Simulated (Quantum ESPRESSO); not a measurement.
Crystal: VRu.

```
Ru V
1.0
     2.94400    0.00000    0.00000
     0.00000    2.94400    0.00000
     0.00000    0.00000    3.12600
Ru V
1 1
Direct
  0.00000 0.00000 0.00000
  0.50000 0.50000 0.50000
```

| Item | Value |
| --- | --- |
| Program | Quantum ESPRESSO 7.5 |
| Task | single point |
| Functional | PBE |
| Potentials or basis | SSSP 1.3 efficiency PBE |
| Cutoff | 816 eV |
| Density cutoff | 5987 eV |
| k mesh | 9 × 9 × 9 |
| Occupations | fermi-dirac, width 0.05 eV |
| Spin | collinear spin, ferromagnetic start |
| Starting moments | [1.0, 2.0] μB |

On this cell: pressure 0.9 GPa; largest force under 0.003 eV/Å; net moment 0.50 μB per cell; site moments Ru +0.01; V +0.44 μB; band gap on the k mesh none (metal or under the smearing width).

The same run follows on a disturbed copy (atoms moved at random, drawn with an rms of 0.05 Å):

```xyz
2
Lattice="2.9440 0.0000 0.0000 0.0000 2.9440 0.0000 0.0000 0.0000 3.1260" Properties=species:S:1:pos:R:3 pbc="T T T"
Ru    0.0323   -0.0053   -0.0055
V     1.4516    1.3697    1.5847
```

What does the disturbed cell give?

The energy (extrapolated to zero smearing) moves by +6.0 meV/atom; pressure 1.7 GPa; largest force 0.260 eV/Å; net moment 0.44 μB per cell; site moments Ru +0.01; V +0.37 μB; band gap on the k mesh none (metal or under the smearing width).

Forces in eV/Å, atoms in the order of the input:
```
Ru  -0.129 -0.221  0.045
V    0.129  0.221 -0.045
```

Stress tensor (GPa, compression positive):
```
 3.60  0.31 -0.07
 0.31  3.07 -0.13
-0.07 -0.13 -1.71
```

Timing: of two timed runs behind this (PBE single point; inputs of 2 atoms), the shorter needed 60 s of wall time and the longer 4.1 min, on 2 MPI ranks of Arm Neoverse V2. Launch command of the longer: `OMP_NUM_THREADS=1 mpirun -n 2 pw.x -nk 2 -in pw.in > pw.out`. The hosts were shared with other jobs.
